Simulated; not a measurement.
## GeAs under several functionals and dispersion corrections (calculated)

Starting cell:

```
Ge As
1.0
    -1.84628    1.84628    2.95154
     1.84628   -1.84628    2.95154
     1.84628    1.84628   -2.95154
Ge As
1 1
Direct
  0.99530 0.99530 0.00000
  0.41870 0.41870 0.00000
```

Plane waves and PAW, scalar-relativistic (no spin–orbit coupling), 8×8×8 k-mesh. No spin polarisation. In the setting of the table the starting cell (space group I4mm) has 3.941 × 3.941 × 3.941 Å, angles 124.1 / 124.1 / 83.0°. Each functional was followed to zero pressure with shape and atoms relaxed, then fitted over four more volumes within ±4 % of it.

Problem. Order the functionals by equilibrium volume, smallest first.
A. BLYP + D3(BJ)
B. BLYP
C. RPBE + D4

Solution. C (19.47 Å³/atom), A (20.66 Å³/atom), B (23.10 Å³/atom).

Problem. What are the cells and stiffnesses?

Solution. 
| functional | V0 (Å³/atom) | cell | B0 (GPa) | B′ from the pressures | gap on the mesh | cutoff (eV) |
| --- | --- | --- | --- | --- | --- | --- |
| BLYP | 23.10 | 4.151 × 4.151 × 4.151 Å, angles 125.0 / 125.0 / 81.5° | 48 | 4.9 | zero (metallic on this mesh) | 420 |
| BLYP + D3(BJ) | 20.66 | 3.979 × 3.979 × 3.979 Å, angles 124.2 / 124.2 / 82.8° | 64 | 4.0 | zero (metallic on this mesh) | 420 |
| RPBE + D4 | 19.47 | 3.886 × 3.886 × 3.886 Å, angles 123.6 / 123.6 / 83.8° | 73 | – | zero (metallic on this mesh) | 420 |

The volumes span 18.6 %, from RPBE + D4 to BLYP, and the stiffness falls as the cell grows. B′ is left blank where a third-order fit to these five points leaves it in doubt. Adding D3(BJ) to BLYP pulls the cell in by 10.6 %. Of 5 runs of this kind 2 are left out: 2 are in doubt (a loose fit, a gap or moment that comes and goes along the fit, no cell at zero pressure, a state that may not be the lowest or a known fault).

Points behind the fit for BLYP + D3(BJ):

```json
{"V (Å³/atom)": "19.840", "E − Emin (meV/atom)": "6.89", "P (GPa)": "2.80"}
{"V (Å³/atom)": "20.254", "E − Emin (meV/atom)": "1.62", "P (GPa)": "1.32"}
{"V (Å³/atom)": "20.667", "E − Emin (meV/atom)": "0.00", "P (GPa)": "-0.04"}
{"V (Å³/atom)": "21.080", "E − Emin (meV/atom)": "1.64", "P (GPa)": "-1.25"}
{"V (Å³/atom)": "21.494", "E − Emin (meV/atom)": "6.28", "P (GPa)": "-2.35"}
```

Time and hardware: 18 of the runs behind this (inputs of 2 atoms) took 3 to 7 s of wall time each (median 5.8 s), on 4 threads of Arm Neoverse V2. Launch command: `dft run input.yaml --threads 4 --pin off --max-ram 8192MiB --backend cpu --events-out ev --progress --plain --runs-dir out`. The hosts were shared, so the times are rough. The program was a development build.
